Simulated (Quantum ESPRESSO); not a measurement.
# Ti (Im-3m) in Quantum ESPRESSO: notebook

The runs below take Ti through single point, equation of state, with PBE+D3(BJ).

All numbers are computed with Quantum ESPRESSO 7.5; they aren't measurements. Logs are shortened: lines on timing, memory, paths and dates and some standing lists are left out, and cuts for length are marked.

### 1 Starting point

The structure is cubic, space group Im-3m (No. 229). Conventional cell: a = 3.282 Å, b = 3.282 Å, c = 3.282 Å, α = 90.00°, β = 90.00°, γ = 90.00°. Around Ti (site symmetry m-3m) lie 8 Ti at 2.84 Å.

This isn't the form of Ti at room conditions, which is hcp.

### 2 Single point, PBE+D3(BJ), 16.62 Å³/atom

Input file pw.in:

```
&CONTROL
  calculation = 'scf'
  prefix = 'pwscf'
  outdir = './tmp'
  pseudo_dir = './pseudo'
  tprnfor = .true.
  tstress = .true.
  disk_io = 'nowf'
/
&SYSTEM
  ibrav = 0
  nat = 1
  ntyp = 1
  ecutwfc = 84
  nbnd = 12
  occupations = 'smearing'
  smearing = 'fd'
  degauss = 0.00367493
  vdw_corr = 'grimme-d3'
  dftd3_version = 4
/
&ELECTRONS
  conv_thr = 2d-10
  electron_maxstep = 120
  mixing_beta = 0.5
/
ATOMIC_SPECIES
Ti    47.8670 Ti.upf
CELL_PARAMETERS angstrom
  -1.6075008044    1.6075008044    1.6075008044
   1.6075008044   -1.6075008044    1.6075008044
   1.6075008044    1.6075008044   -1.6075008044
ATOMIC_POSITIONS crystal
Ti     0.0000000000    0.0000000000    0.0000000000
K_POINTS automatic
11 11 11 0 0 0
```

Potentials or basis: PseudoDojo 0.4.1 SR PBE standard.

Started as:

```console
$ OMP_NUM_THREADS=1 pw.x -in pw.in > pw.out
```

pw.out:

```text
This program is part of the open-source Quantum ESPRESSO suite
     for quantum simulation of materials; please cite
         "P. Giannozzi et al., J. Phys.:Condens. Matter 21 395502 (2009);
         "P. Giannozzi et al., J. Phys.:Condens. Matter 29 465901 (2017);
         "P. Giannozzi et al., J. Chem. Phys. 152 154105 (2020);
     in publications or presentations arising from this work. More details at

     Message from routine setup:
     using ibrav=0 with symmetry is DISCOURAGED, use correct ibrav instead

     G-vector sticks info
     --------------------
     sticks:   dense  smooth     PW     G-vecs:    dense   smooth      PW
     Sum         709     709    219                11849    11849    2093

     Using Slab Decomposition

     bravais-lattice index     =            0
     lattice parameter (alat)  =       5.2615  a.u.
     unit-cell volume          =     112.1270 (a.u.)^3
     number of atoms/cell      =            1
     number of atomic types    =            1
     number of electrons       =        12.00
     number of Kohn-Sham states=           12
     kinetic-energy cutoff     =      84.0000  Ry
     charge density cutoff     =     336.0000  Ry
     scf convergence threshold =      2.0E-10
     mixing beta               =       0.5000
     number of iterations used =            8  plain     mixing
     Exchange-correlation= PBE
                           (   1   4   3   4   0   0   0)

     celldm(1)=   5.261514  celldm(2)=   0.000000  celldm(3)=   0.000000
     celldm(4)=   0.000000  celldm(5)=   0.000000  celldm(6)=   0.000000

     crystal axes: (cart. coord. in units of alat)
               a(1) = (  -0.577350   0.577350   0.577350 )
               a(2) = (   0.577350  -0.577350   0.577350 )
               a(3) = (   0.577350   0.577350  -0.577350 )

     reciprocal axes: (cart. coord. in units 2 pi/alat)
               b(1) = ( -0.000000  0.866025  0.866025 )
               b(2) = (  0.866025 -0.000000  0.866025 )
               b(3) = (  0.866025  0.866025  0.000000 )

     PseudoPot. # 1 for Ti read from file:
     Ti.upf
     Pseudo is Norm-conserving + core correction, Zval = 12.0
     Generated using ONCVPSP code by D. R. Hamann
     Using radial grid of 1586 points,  6 beta functions with:
                l(1) =   0
                l(2) =   0
                l(3) =   1
                l(4) =   1
                l(5) =   2
                l(6) =   2

     atomic species   valence    mass     pseudopotential
     Ti               12.00    47.86700     Ti( 1.00)

     48 Sym. Ops., with inversion, found

   Cartesian axes

     site n.     atom                  positions (alat units)
         1        Ti     tau(   1) = (   0.0000000   0.0000000   0.0000000  )

     --------------------------------------------
     DFT-D3 Dispersion Correction (3-body terms):
     --------------------------------------------
       Reference C6 values for interpolation:

         atom   Coordination number   C6
         Ti         0.000          2723.84
         Ti         1.830           604.00
         Ti         3.868           643.18

       Values used:

         atom   Coordination number  R0_AB[au]  C6      C8
         Ti        10.986            3.557    643.18  76289.64

         Molecular C6 ( Ry / a.u.^6 ) =       643.18

     number of k points=    56  Fermi-Dirac smearing, width (Ry)=  0.0037
                       cart. coord. in units 2pi/alat
        k(    1) = (   0.0000000   0.0000000   0.0000000), wk =   0.0015026
        k(    2) = (   0.0787296   0.0787296   0.0000000), wk =   0.0180316
        k(    3) = (   0.1574592   0.1574592   0.0000000), wk =   0.0180316
        k(    4) = (   0.2361887   0.2361887   0.0000000), wk =   0.0180316
        k(    5) = (   0.3149183   0.3149183   0.0000000), wk =   0.0180316
        k(    6) = (   0.3936479   0.3936479   0.0000000), wk =   0.0180316
[... 48 lines left out ...]
        k(   55) = (  -0.7872958  -0.0787296  -0.0787296), wk =   0.0120210
        k(   56) = (  -0.0000000  -0.0000000   0.7872958), wk =   0.0090158

     Dense  grid:    11849 G-vectors     FFT dimensions: (  32,  32,  32)

     Initial potential from superposition of free atoms

     starting charge      11.9984, renormalised to      12.0000
     Starting wfcs are   10 randomized atomic wfcs +    2 random wfcs

     Self-consistent Calculation

     iteration #  1     ecut=    84.00 Ry     beta= 0.50
     Davidson diagonalization with overlap
     ethr =  1.00E-02,  avg # of iterations =  3.4

     Threshold (ethr) on eigenvalues was too large:
     Diagonalizing with lowered threshold

     Davidson diagonalization with overlap
     ethr =  2.65E-04,  avg # of iterations =  1.2

     total energy              =    -118.73562771 Ry
     estimated scf accuracy    <       0.03359477 Ry

     iteration #  2     ecut=    84.00 Ry     beta= 0.50
     Davidson diagonalization with overlap
     ethr =  2.80E-04,  avg # of iterations =  1.9

     total energy              =    -118.74393248 Ry
     estimated scf accuracy    <       0.00138608 Ry

     iteration #  3     ecut=    84.00 Ry     beta= 0.50
     Davidson diagonalization with overlap
     ethr =  1.16E-05,  avg # of iterations =  2.2

     total energy              =    -118.74419122 Ry
     estimated scf accuracy    <       0.00008497 Ry

     iteration #  4     ecut=    84.00 Ry     beta= 0.50
     Davidson diagonalization with overlap
     ethr =  7.08E-07,  avg # of iterations =  2.3

     total energy              =    -118.74419891 Ry
     estimated scf accuracy    <       0.00000576 Ry

     iteration #  5     ecut=    84.00 Ry     beta= 0.50
     Davidson diagonalization with overlap
     ethr =  4.80E-08,  avg # of iterations =  1.3

     total energy              =    -118.74419820 Ry
     estimated scf accuracy    <       0.00000177 Ry

     iteration #  6     ecut=    84.00 Ry     beta= 0.50
     Davidson diagonalization with overlap
     ethr =  1.47E-08,  avg # of iterations =  2.0

     total energy              =    -118.74419863 Ry
     estimated scf accuracy    <       0.00000007 Ry

     iteration #  7     ecut=    84.00 Ry     beta= 0.50
     Davidson diagonalization with overlap
     ethr =  5.90E-10,  avg # of iterations =  1.2

     total energy              =    -118.74419863 Ry
     estimated scf accuracy    <          6.0E-09 Ry

     iteration #  8     ecut=    84.00 Ry     beta= 0.50
     Davidson diagonalization with overlap
     ethr =  4.96E-11,  avg # of iterations =  2.1

     total energy              =    -118.74419863 Ry
     estimated scf accuracy    <          7.5E-10 Ry

     iteration #  9     ecut=    84.00 Ry     beta= 0.50
     Davidson diagonalization with overlap
     ethr =  6.24E-12,  avg # of iterations =  1.2

     End of self-consistent calculation

          k = 0.0000 0.0000 0.0000 (  1481 PWs)   bands (ev):

   -42.5443 -18.3644 -18.3644 -18.3644   7.8425  14.8998  14.8998  14.8998
    16.7630  16.7630  31.6394  31.6394

          k = 0.0787 0.0787 0.0000 (  1463 PWs)   bands (ev):

   -42.5319 -18.4290 -18.3841 -18.3649   8.1344  14.7639  14.8550  15.1172
    16.6129  16.7718  31.2201  31.5925

          k = 0.1575 0.1575 0.0000 (  1463 PWs)   bands (ev):

   -42.4984 -18.5997 -18.4365 -18.3661   8.9481  14.4184  14.6191  15.7356
    16.4263  16.8111  29.8096  30.9735

          k = 0.2362 0.2362 0.0000 (  1460 PWs)   bands (ev):

   -42.4542 -18.8179 -18.5044 -18.3678  10.0611  14.0018  14.2604  16.4955
    16.6439  16.8998  27.5377  29.6613

          k = 0.3149 0.3149 0.0000 (  1458 PWs)   bands (ev):

   -42.4133 -19.0136 -18.5661 -18.3694  10.9729  13.6486  14.3424  16.6780
    17.0231  17.6215  25.1155  28.4048

          k = 0.3936 0.3936 0.0000 (  1454 PWs)   bands (ev):

   -42.3888 -19.1278 -18.6025 -18.3703  11.2823  13.4501  14.9785  16.7624
    17.1187  18.3015  23.4120  27.6758

          k = 0.1575 0.0787 0.0787 (  1465 PWs)   bands (ev):

   -42.5089 -18.5461 -18.4060 -18.3803   8.6898  14.5756  14.6377  15.5665
    16.3990  16.8366  30.4409  31.1616

          k = 0.2362 0.1575 0.0787 (  1460 PWs)   bands (ev):

   -42.4700 -18.7310 -18.4695 -18.3878   9.6780  14.1880  14.2881  16.2962
    16.3829  16.9524  28.7729  29.9100

          k = 0.3149 0.2362 0.0787 (  1459 PWs)   bands (ev):

   -42.4274 -18.9247 -18.5459 -18.3910  10.7684  13.7913  14.0471  16.4684
    17.0622  17.3869  26.3457  28.6607

          k = 0.3936 0.3149 0.0787 (  1458 PWs)   bands (ev):

   -42.3947 -19.0689 -18.6047 -18.3931  11.3810  13.5326  14.3721  16.6716
    17.1872  18.3208  24.1158  27.7335

          k = 0.4724 0.3936 0.0787 (  1462 PWs)   bands (ev):

   -42.3825 -19.1220 -18.6266 -18.3939  11.4886  13.4409  14.7540  16.7158
    17.2899  18.7474  23.1138  27.3886

          k = 0.3149 0.1575 0.1575 (  1444 PWs)   bands (ev):

   -42.4327 -18.8769 -18.5354 -18.4172  10.7151  13.7634  13.9994  16.2973
    17.0929  17.3910  27.6135  27.8762

          k = 0.3936 0.2362 0.1575 (  1460 PWs)   bands (ev):

   -42.3983 -18.9926 -18.6260 -18.4301  11.6485  13.4518  13.8899  16.4906
    17.1938  18.5429  25.2749  26.7508

          k = 0.4724 0.3149 0.1575 (  1464 PWs)   bands (ev):

   -42.3777 -19.0542 -18.6887 -18.4350  11.9711  13.4286  14.0532  16.6713
    17.2893  19.5725  23.3400  26.1148
[... 163 lines left out ...]
   -42.3338 -18.9661 -18.8603 -18.5742  12.6330  12.6696  14.3090  16.7594
    17.4513  21.1580  23.5890  23.9353

          k =-0.0000-0.0000 0.4724 (  1441 PWs)   bands (ev):

   -42.3796 -18.8130 -18.6597 -18.6597  11.5752  13.5092  15.3957  15.3957
    16.5739  17.8679  28.6250  28.6250

          k =-0.0000-0.0787 0.5511 (  1445 PWs)   bands (ev):

   -42.3459 -18.9124 -18.7280 -18.6839  12.0615  12.8754  15.5106  15.8124
    17.3296  18.6346  25.9813  27.1260

          k =-0.0000-0.1575 0.6298 (  1451 PWs)   bands (ev):

   -42.3257 -18.9918 -18.7682 -18.6767  12.2172  12.5902  15.4531  15.9535
    18.0667  20.1617  23.4679  26.1226

          k = 0.0787-0.0787 0.6298 (  1453 PWs)   bands (ev):

   -42.3204 -18.9440 -18.8159 -18.7031  12.2064  12.4127  15.5520  16.5342
    17.6731  20.0284  24.8258  24.8460

          k =-0.7873-0.1575-0.1575 (  1454 PWs)   bands (ev):

   -42.3109 -18.9559 -18.8579 -18.7002  12.1969  12.2860  15.4809  16.8798
    17.8563  21.6523  22.8597  24.3132

          k =-0.0000-0.0000 0.6298 (  1441 PWs)   bands (ev):

   -42.3154 -18.8878 -18.7992 -18.7992  12.0431  12.3268  16.4447  16.4447
    17.4167  19.5131  25.4669  25.4669

          k =-0.0000-0.0787 0.7086 (  1457 PWs)   bands (ev):

   -42.2972 -18.9299 -18.8411 -18.8096  11.9456  11.9974  16.7211  16.8741
    17.9667  21.1018  23.4894  24.3290

          k =-0.7873-0.0787-0.0787 (  1452 PWs)   bands (ev):

   -42.2885 -18.9036 -18.9036 -18.8167  11.8366  11.8366  16.8142  17.7746
    17.7746  22.6338  22.6338  23.0869

          k =-0.0000-0.0000 0.7873 (  1464 PWs)   bands (ev):

   -42.2802 -18.8963 -18.8840 -18.8840  11.6775  11.6833  17.7417  17.7417
    17.9504  22.0386  23.0240  23.0240

     the Fermi energy is    13.8513 ev

!    total energy              =    -118.74419863 Ry
     estimated scf accuracy    <          6.7E-11 Ry
     smearing contrib. (-TS)   =      -0.00145675 Ry
     internal energy E=F+TS    =    -118.74274189 Ry

     The total energy is F=E-TS. E is the sum of the following terms:
     one-electron contribution =     -38.61638407 Ry
     hartree contribution      =      23.66664066 Ry
     xc contribution           =     -17.49450681 Ry
     ewald contribution        =     -86.25660211 Ry
     DFT-D3 Dispersion         =      -0.04188956 Ry

     convergence has been achieved in   9 iterations

     Forces acting on atoms (cartesian axes, Ry/au):

     atom    1 type  1   force =     0.00000000    0.00000000    0.00000000

     Total force =     0.000000     Total SCF correction =     0.000000

     Computing stress (Cartesian axis) and pressure

          total   stress  (Ry/bohr**3)                   (kbar)     P=       -9.42
  -0.00006401  -0.00000000   0.00000000           -9.42       -0.00        0.00
  -0.00000000  -0.00006401   0.00000000           -0.00       -9.42        0.00
  -0.00000000   0.00000000  -0.00006401           -0.00        0.00       -9.42

=------------------------------------------------------------------------------=
   JOB DONE.
=------------------------------------------------------------------------------=
```

It took 10 s on 1 thread of AMD EPYC 7B13 (Zen 3), shared host; peak memory 0.09 GiB.

What came out:

| Quantity | Value |
| --- | --- |
| Free energy | -1615.5971 eV |
| Pressure | -0.9 GPa |
| Band gap on the k mesh | none (metal or under the smearing width) |

Caveat: pairwise dispersion overbinds metals, which lowers pressure and volume.

### 3 Single point, PBE+D3(BJ), 16.97 Å³/atom

Changes to pw.in since step 2:

```diff
@@ -29,5 +29,5 @@
 CELL_PARAMETERS angstrom
-  -1.6075008044    1.6075008044    1.6075008044
-   1.6075008044   -1.6075008044    1.6075008044
-   1.6075008044    1.6075008044   -1.6075008044
+  -1.6188216056    1.6188216056    1.6188216056
+   1.6188216056   -1.6188216056    1.6188216056
+   1.6188216056    1.6188216056   -1.6188216056
 ATOMIC_POSITIONS crystal
```

Potentials or basis: PseudoDojo 0.4.1 SR PBE standard.

Started as:

```console
$ OMP_NUM_THREADS=1 pw.x -in pw.in > pw.out
```

It took 10 s on 1 thread of AMD EPYC 7B13 (Zen 3), shared host; peak memory 0.09 GiB.

It converged, with:

```
Free energy            : -1615.5926 eV
Pressure               : -3.2 GPa
Band gap on the k mesh : none (metal or under the smearing width)
```

Caveat: pairwise dispersion overbinds metals, which lowers pressure and volume.

### 4 Single point, PBE+D3(BJ), 17.32 Å³/atom

Changes to pw.in since step 3:

```diff
@@ -29,5 +29,5 @@
 CELL_PARAMETERS angstrom
-  -1.6188216056    1.6188216056    1.6188216056
-   1.6188216056   -1.6188216056    1.6188216056
-   1.6188216056    1.6188216056   -1.6188216056
+  -1.6299862453    1.6299862453    1.6299862453
+   1.6299862453   -1.6299862453    1.6299862453
+   1.6299862453    1.6299862453   -1.6299862453
 ATOMIC_POSITIONS crystal
```

Started as:

```console
$ OMP_NUM_THREADS=1 pw.x -in pw.in > pw.out
```

Wall time 10 s (1 thread of AMD EPYC 7B13 (Zen 3), shared host); peak memory 0.09 GiB.

Results (log left out):

| Item | Value |
| --- | --- |
| Free energy | -1615.5834 eV |
| Pressure | -5.2 GPa |
| Band gap on the k mesh | none (metal or under the smearing width) |

Caveat: pairwise dispersion overbinds metals, which lowers pressure and volume.

### 5 Single point, PBE+D3(BJ), 17.68 Å³/atom

Changes to pw.in since step 4:

```diff
@@ -29,5 +29,5 @@
 CELL_PARAMETERS angstrom
-  -1.6299862453    1.6299862453    1.6299862453
-   1.6299862453   -1.6299862453    1.6299862453
-   1.6299862453    1.6299862453   -1.6299862453
+  -1.6410000000    1.6410000000    1.6410000000
+   1.6410000000   -1.6410000000    1.6410000000
+   1.6410000000    1.6410000000   -1.6410000000
 ATOMIC_POSITIONS crystal
```

Started as:

```console
$ OMP_NUM_THREADS=1 pw.x -in pw.in > pw.out
```

Run time: 10 s. Hardware: 1 thread of AMD EPYC 7B13 (Zen 3), shared host; peak memory 0.09 GiB.

It converged, with:

```
Free energy            : -1615.5699 eV
Pressure               : -7.0 GPa
Band gap on the k mesh : none (metal or under the smearing width)
```

Caveat: pairwise dispersion overbinds metals, which lowers pressure and volume.

### 6 Single point, PBE+D3(BJ), 18.03 Å³/atom

Changes to pw.in since step 5:

```diff
@@ -29,5 +29,5 @@
 CELL_PARAMETERS angstrom
-  -1.6410000000    1.6410000000    1.6410000000
-   1.6410000000   -1.6410000000    1.6410000000
-   1.6410000000    1.6410000000   -1.6410000000
+  -1.6518678664    1.6518678664    1.6518678664
+   1.6518678664   -1.6518678664    1.6518678664
+   1.6518678664    1.6518678664   -1.6518678664
 ATOMIC_POSITIONS crystal
```

Potentials or basis: PseudoDojo 0.4.1 SR PBE standard.

Started as:

```console
$ OMP_NUM_THREADS=1 pw.x -in pw.in > pw.out
```

Run time: 9.5 s. Hardware: 1 thread of AMD EPYC 7B13 (Zen 3), shared host; peak memory 0.09 GiB.

Results (log left out):

```yaml
Free_energy: -1615.5525 eV
Pressure: -8.7 GPa
Band_gap_on_the_k_mesh: none (metal or under the smearing width)
```

Caveat: pairwise dispersion overbinds metals, which lowers pressure and volume.

### 7 Single point, PBE+D3(BJ), 18.38 Å³/atom

Changes to pw.in since step 6:

```diff
@@ -29,5 +29,5 @@
 CELL_PARAMETERS angstrom
-  -1.6518678664    1.6518678664    1.6518678664
-   1.6518678664   -1.6518678664    1.6518678664
-   1.6518678664    1.6518678664   -1.6518678664
+  -1.6625945817    1.6625945817    1.6625945817
+   1.6625945817   -1.6625945817    1.6625945817
+   1.6625945817    1.6625945817   -1.6625945817
 ATOMIC_POSITIONS crystal
```

Started as:

```console
$ OMP_NUM_THREADS=1 pw.x -in pw.in > pw.out
```

It took 9.6 s on 1 thread of AMD EPYC 7B13 (Zen 3), shared host; peak memory 0.09 GiB.

Results (log left out):

```
Free energy            : -1615.5316 eV
Pressure               : -10.2 GPa
Band gap on the k mesh : none (metal or under the smearing width)
```

Caveat: pairwise dispersion overbinds metals, which lowers pressure and volume.

### 8 Single point, PBE+D3(BJ), 18.74 Å³/atom

Changes to pw.in since step 7:

```diff
@@ -29,5 +29,5 @@
 CELL_PARAMETERS angstrom
-  -1.6625945817    1.6625945817    1.6625945817
-   1.6625945817   -1.6625945817    1.6625945817
-   1.6625945817    1.6625945817   -1.6625945817
+  -1.6731846416    1.6731846416    1.6731846416
+   1.6731846416   -1.6731846416    1.6731846416
+   1.6731846416    1.6731846416   -1.6731846416
 ATOMIC_POSITIONS crystal
```

Started as:

```console
$ OMP_NUM_THREADS=1 pw.x -in pw.in > pw.out
```

Wall time 9.5 s (1 thread of AMD EPYC 7B13 (Zen 3), shared host); peak memory 0.09 GiB.

The run converged. Its results:

- Free energy: -1615.5074 eV
- Pressure: -11.6 GPa
- Band gap on the k mesh: none (metal or under the smearing width)

Caveat: pairwise dispersion overbinds metals, which lowers pressure and volume.

### 9 Equation of state, PBE+D3(BJ)

Potentials or basis: PseudoDojo 0.4.1 SR PBE standard.

No new run: the results of the series are fitted here.

Results:

```
Equilibrium volume : 16.48 Å³/atom (rough: see the caveat)
Bulk modulus       : 114 GPa (rough)
```

Energy against volume, from the lowest point:
```tsv
volume (Å³/atom)	energy (meV/atom)
16.616	0.00
16.969	4.50
17.323	13.74
17.676	27.25
18.030	44.64
18.383	65.54
18.737	89.68
```

Caveat: the minimum lies near or beyond the end of the volumes run.
